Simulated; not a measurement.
CsGeBr₃: strain energy, fitted

CsGeBr₃, Pm-3m, a = 5.608 Å. The structure is a Materials Project entry; whether it is the stable form wasn't checked. The program: PBE, PAW, 420 eV, Γ-centred 6×6×6 mesh on 5 atoms, Gaussian smearing 0.02 eV; no spin polarisation. Series: uniaxial strain along c, with a, b and atoms relaxed; x is the strain in per cent. y is the free energy over the unstrained cell, V0 = 35.266 Å³/atom.

| x (%) | y (meV/atom) |
| --- | --- |
| -3.0 | ? |
| -2.0 | 2.14 |
| -1.0 | 0.53 |
| 0.0 | 0.00 |
| 1.0 | 0.43 |
| 2.0 | 1.71 |
| 3.0 | 3.75 |

Question: Fit y = c2 x² + c3 x³ to the other rows, turn c2 into a modulus, and predict the missing energy.

Answer: Least squares on the rows shown. y = 0.4857 x² − 0.02366 x³. In eV per unit strain² c2 is 4.857; this is Young's modulus along the axis (E = ½ Y V0 ε²): 2 × 4.857 × 160.2 / (35.266) = 44 GPa. The unstrained cell keeps some stress along the strain, worth a slope of -0.05 meV/atom per %, which the form leaves out. At x = -3.0 the fit asked for gives 5.01 meV/atom. The run gave 4.95 meV/atom, so the fit is 0.06 meV/atom too high, a small miss on the scale of the series.

Symmetry holds off the tilts and polar distortions that many cubic perovskites undergo.

Run times: 14 of the runs behind this (inputs of 5 atoms) needed 6.7 to 45 s of wall time each (median 24 s), on one thread of Arm Neoverse V2. For example: PBE single point, 6.7 s; PBE cell relaxation (6 runs), 22 to 45 s each. Each time covers all that its run computed. The hosts were shared, so the times are rough. The program was a development build.
